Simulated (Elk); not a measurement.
## A series in volume per atom on V

Results calculated with Elk 11.2.3 patched, not measured. All-electron APW+lo DFT of a crystal at fixed atoms; charges and moments inside the muffin-tin spheres and between them, moments signed along the start.

Cell of the first row (space group Im-3m, No. 229):
```
V
1.0
     -1.4821     1.4821     1.4821
      1.4821    -1.4821     1.4821
      1.4821     1.4821    -1.4821
V
1
Direct
  0.00000 0.00000 0.00000
```

Settings of every row: method all-electron APW+lo; functional PBE; relativity scalar; k mesh 13x13x13; filling fermi-dirac; smearing width 0.0544 eV; radius times cutoff 8; density cutoff 16 1/bohr; wave l max 10; potential l max 7; inner l max 3; radial mesh scale 2; empty states per atom 8; radial step 4; loop limit 120; seed field 0.5 atomic units; point nuclei yes; added local orbitals none.

Atom:
| element | start moment (sign of the seed field) | sphere radius (Å) |
| --- | --- | --- |
| V | 1 | 1.2065 |

Limits: a known weakness of the program can leave such a cell on a higher state; few empty states for spin.

| row | volume per atom (Å³) | interstitial charge (electrons) |
| --- | --- | --- |
| 1 | 13.023 | 1.5170 |
| 2 | 13.3 | 1.5512 |
| 3 | 13.577 | 1.5834 |
| 4 | 13.716 | 1.5988 |
| 5 | 13.854 | 1.6137 |
| 6 | 13.993 | 1.6282 |
| 7 | 14.131 | 1.6422 |
| 8 | 14.408 | ? |
| 9 | 14.685 | 1.6943 |

Cell moment is 0 bohr magneton in every row; interstitial moment is 0 bohr magneton in every row.

Question: what interstitial charge should row 8 give?

Worked fit of interstitial charge. Take t = volume per atom − 14, in Å³. The shown rows have t = -0.977, -0.7, -0.423, -0.284, -0.146, -0.007, 0.131, 0.685. Least squares give interstitial charge = 1.62901 + 0.10318 × t − 0.01162 × t² electrons; a straight line predicts inner rows, each left out in turn, worse (root mean square 0.0025 against 0.00012 electrons). The rows lie off it by -0.0001, 0.0001, 0.0001, 0.0000, 0.0000, -0.0001, -0.0001, 0.0001. The withheld row has t = 0.408, so the fit gives 1.62901 + 0.10318 × (0.408) − 0.01162 × (0.408)² = 1.6692 electrons.

The calculation gave 1.6690 electrons. The fit lies 0.0002 electrons (0.11 % of the column's range) above it; its largest miss of a shown row is 0.0001 electrons.

Time and hardware: 9 timed runs behind this took 65 to 73 s of wall time each (median 70 s), on one thread of Arm Neoverse V2. Launch command: `OMP_NUM_THREADS=1 elk`. The hosts were shared with other jobs.
